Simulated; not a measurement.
LaCoO₃

The computed numbers are results of PBE, scalar-relativistic (collinear spin) in a plane-wave PAW code at 420 eV, Γ-centred 6×6×6 mesh, 0.05 eV Gaussian smearing; PAW files: the program's generated set soft_2.

```xyz
10
Lattice="4.6572 -2.7461 0.0056 4.6572 2.7461 0.0056 -3.0444 0.0000 4.4690" Properties=species:S:1:pos:R:3 pbc="T T T"
La    3.8961   -1.3708    1.1229
La    2.3739    1.3708    3.3574
Co    2.3286    1.3730    0.0028
Co    0.8064   -1.3730    2.2373
O     3.8961    1.0591    1.1229
O     2.3739   -1.0591    3.3574
O    -0.0397    0.1662    3.0923
O     4.7876    0.1662    3.6225
O     6.3097   -0.1662    1.3880
O     1.4825   -0.1662    0.8578
```

The chain of runs began from a cell as deposited in COD, expanded in volume.

Magnetic state: ferromagnetic, site spin moments Co 1.24 μB.

The run above is the reference. The same cell was run again with other input settings; several of them aren't fit for production, so the rows show the settings' effect and aren't properties of the material.

```tsv
keys changed	outcome	ΔE (meV/atom)	P (GPa)	gap on the mesh (eV)	cell moment (μB)	largest force component (eV/Å)	SCF iterations	rough core-seconds	new warnings
none (reference)	converged	0.0	0.0	metal	2.91	0.001	–	–	–
kpoints.mp_grid.grid: [6, 6, 6] → [8, 8, 8]; kpoints.mp_grid.shift: [0.5, 0.5, 0.5]	converged	-0.2	-0.3	metal	2.70	0.004	16	500	given moment on shells
hamiltonian.xc: "pbe" → "lda"; hamiltonian.dispersion: "d3bjatm"	converged	–	-16.7	metal	2.95	0.026	13	90	dispersion damping borrowed; given moment on shells
```

ΔE is the energy with the smearing extrapolated to zero. It is left out where the change alters the Hamiltonian or the spin treatment. The varied runs start from atomic densities (corrected by the program's trained start where that serves), with the default search for lower states unless a row changes it, while the reference went on from a saved state, so a magnet may end in another state whatever the setting.

**Question.** What happens with these changes: hamiltonian.pseudopotentials: {"kind": "paw", "source": "jth"}; total_charge: 1; basis.ecutwfc: 420 → "550 eV"?

**Answer.** outcome converged, P (GPa) 7.7, gap on the mesh (eV) metal, cell moment (μB) 3.92, largest force component (eV/Å) 0.280, SCF iterations 19, rough core-seconds 400, new warnings cutoff below recommended; given moment on shells; radial quadrature taken.

Other pseudopotential files need their own cutoff; where it is too low, pressure and moments show the cutoff and not the files.

The pair part of a dispersion correction pulls inward (a three-body part mostly pushes out), and in metals and ionic crystals with large ions it often overbinds.

3 further runs (cut off, refused for memory, with changed atoms or starts, or in doubt) are left out.

Of the reference: Spin–orbit coupling, which matters for such heavy elements, is left out. The run wasn't fully tested for a lower electronic state. Site moments are of spin, integrated over atomic spheres. Compounds of this kind are often insulators, Mott or charge-transfer ones with an open 3d shell, so the metal found may come from the functional, which lacks a U or exact exchange, or from the structure. No antiparallel order was tried.

Hardware used for the timed runs behind this: 4 threads of Intel Xeon Platinum 8259CL (Skylake/Cascade Lake). The hosts were shared, and the program was a development build.
